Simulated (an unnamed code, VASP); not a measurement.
**ZrS: VASP beside the unnamed code**

```
Zr S
1.0
     0.00000    2.61426    2.61426
     2.61426    0.00000    2.61426
     2.61426    2.61426    0.00000
Zr S
1 1
Direct
  0.00000 0.00000 0.00000
  0.50000 0.50000 0.50000
```

Alike in both runs: task single point; functional PBE; k mesh 14 × 14 × 14; occupations gaussian, width 0.1 eV; no spin polarisation.

```csv
,VASP,unnamed code
version,VASP 6.6.1,unnamed code
potentials or method,"VASP PAW PBE potentials, release 64 (Zr_sv, S)","scalar-relativistic, plane waves, PAW"
plane-wave cutoff (eV),520,420
valence electrons in the cell,18,18
```

|  | VASP | unnamed code | unnamed code less VASP |
| --- | --- | --- | --- |
| gap on the k mesh at the Fermi level (eV) | none | none | - |
| pressure (GPa) | 0.0 | 0.0 | -0.05 |

A gap of «none» marks a metal or a gap that the smearing closes.
